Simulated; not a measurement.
## LiBi: strain energy, fitted

LiBi, P4/mmm, a = 3.349 Å, c = 4.306 Å. The structure is a Materials Project entry; whether it is the stable form wasn't checked. The program: PBE, PAW, 420 eV, Γ-centred 12×12×10 mesh on 2 atoms, Gaussian smearing 0.10 eV; no spin polarisation. Series: biaxial strain in the a-b plane, c and atoms relaxed; x is the strain in per cent. y is the free energy over the unstrained cell, V0 = 24.149 Å³/atom.

| x (%) | y (meV/atom) |
| --- | --- |
| -3.0 | 13.43 |
| -2.0 | 5.68 |
| -1.0 | ? |
| 0.0 | 0.00 |
| 1.0 | 0.51 |
| 2.0 | 1.56 |
| 3.0 | 3.53 |

Question: Fit y = c2 x² + c3 x³ to the other rows, turn c2 into a modulus, and predict the missing energy.

Answer: Least squares on the rows shown. y = 0.9349 x² − 0.1895 x³. In eV per unit strain² c2 is 9.349; M is the biaxial modulus (E = M V0 ε²): 9.349 × 160.2 / (24.149) = 62 GPa. With a term in x⁴ added, the coefficient of x² becomes 0.8595, 8 % less, which shows how far this figure hangs on the form. At x = -1.0 the fit asked for gives 1.12 meV/atom. The run gave 1.28 meV/atom, so the fit is 0.16 meV/atom too low, within the rms miss on the fitted rows (0.38 meV/atom).

Spin–orbit coupling is left out, which can shift energies with elements as heavy as these.

Wall times with 2 atoms in the input, where recorded: PBE single point, 8.4 s; PBE cell relaxation (6 runs), 9.2 to 18 s each. They ran on one thread (processor not recorded). Each time covers all that its run computed. The program was a development build.
